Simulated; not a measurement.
The system is InTe.

```
CELL_PARAMETERS angstrom
0.00000 3.08000 3.08000
3.08000 0.00000 3.08000
3.08000 3.08000 0.00000
ATOMIC_POSITIONS crystal
Te 0.50000 0.50000 0.50000
In 0.00000 0.00000 0.00000
```

Program: an electronic-structure code. Alike in all runs: potentials or basis built-in PAW; no spin polarisation; cell as given; cutoff (eV) 420.

Question: Order these runs on this cell by their pressure, lowest first.
A. level LDA; k mesh 8 × 8 × 8; smearing gaussian 0.1 eV; mesh quality not flagged
B. level HSE06; k mesh 4 × 4 × 4; smearing fermi-dirac 0.05 eV; points for each segment of the path 4; mesh quality coarse
C. level RPBE; k mesh 8 × 8 × 8; smearing gaussian 0.1 eV; mesh quality not flagged

Answer: A (-1.3 GPa), B (0.8 GPa), C (4.7 GPa).

Caveats: some runs use coarse meshes; the PAW data sets come from PBE, with cores solved anew for the run's functional, which leaves a small shift of forces and pressure; the thresholds are loose for stress (some runs).

Runs at the PBE level aren't shown here.

Wall times with 2 atoms in the input: LDA single point, 0.81 s; RPBE single point, 0.86 s; HSE06 band structure, 81 s. They ran on 2 threads of Intel Xeon Platinum 8488C (Sapphire Rapids). Each time covers all that its run computed. The hosts were shared, so the times are rough. The program was a development build.
